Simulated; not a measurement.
# Ti4P3 from LDA upwards

The starting cell is an entry of the Crystallography Open Database (1968):

```
Ti P
1.0
    -3.71490    3.71490    3.71490
     3.71490   -3.71490    3.71490
     3.71490    3.71490   -3.71490
Ti P
8 6
Direct
  0.14800 0.14800 0.14800
  0.85200 0.50000 0.00000
  0.50000 0.00000 0.35200
  0.00000 0.85200 0.50000
  0.35200 0.50000 0.00000
  0.64800 0.64800 0.64800
  0.00000 0.35200 0.50000
  0.50000 0.00000 0.85200
  0.25000 0.62500 0.37500
  0.37500 0.25000 0.62500
  0.75000 0.87500 0.12500
  0.12500 0.75000 0.87500
  0.62500 0.37500 0.25000
  0.87500 0.12500 0.75000
```

Atoms and cell were relaxed at zero pressure with plane-wave PAW DFT (one set of PAW datasets, made under PBE, for all functionals; 420 eV, r2SCAN 500 eV; 6×6×6 Γ-centred mesh, fermi-dirac occupations of width 0.100 eV; no spin polarisation, no spin-orbit coupling, no dispersion correction), keeping the symmetry (I-43d, No. 220).

Question: How do the functionals compare with each other and with the entry?

Answer: The relaxed conventional cells:

| functional | a (Å) | volume (Å³/atom) | formation energy (eV/atom) |
| --- | --- | --- | --- |
| LDA | 7.284 | 13.80 | -1.303 |
| PBEsol | 7.343 | 14.14 | -1.266 |
| PBE | 7.427 | 14.63 | -1.178 |
| r2SCAN | 7.415 | 14.56 | -1.255 |
| the entry | 7.430 | 14.65 | – |

LDA gives the smallest volume and PBE the largest, 6.0 % more, the usual order, since LDA overbinds and PBE's gradient terms loosen the lattice. Against the entry's volume: LDA -5.8 %, PBEsol -3.5 %, PBE -0.1 %, r2SCAN -0.6 %; PBE and r2SCAN come about as near. The formation energies span 0.13 eV an atom, lowest under LDA.

Caveats: each relaxation keeps the start's symmetry, so a distorted cell may lie lower; computed cells are at 0 K with fixed nuclei, while the entry holds thermal expansion, often some tenths of a per cent in volume and more in soft crystals; formation energies are at zero smearing against the elements' usual phases under the same functional, gases as free molecules, uncorrected.

Time and hardware: 5 timed runs behind this (inputs of 14 atoms) took 35 to 96 s of wall time each (median 43 s), on 4 threads of Arm Neoverse V2. Launch command: `dft run input.yaml --threads 4 --pin off --max-ram 10240MiB --backend cpu --events-out ev --progress --plain --runs-dir out`. The hosts were shared, and the program was a development build.
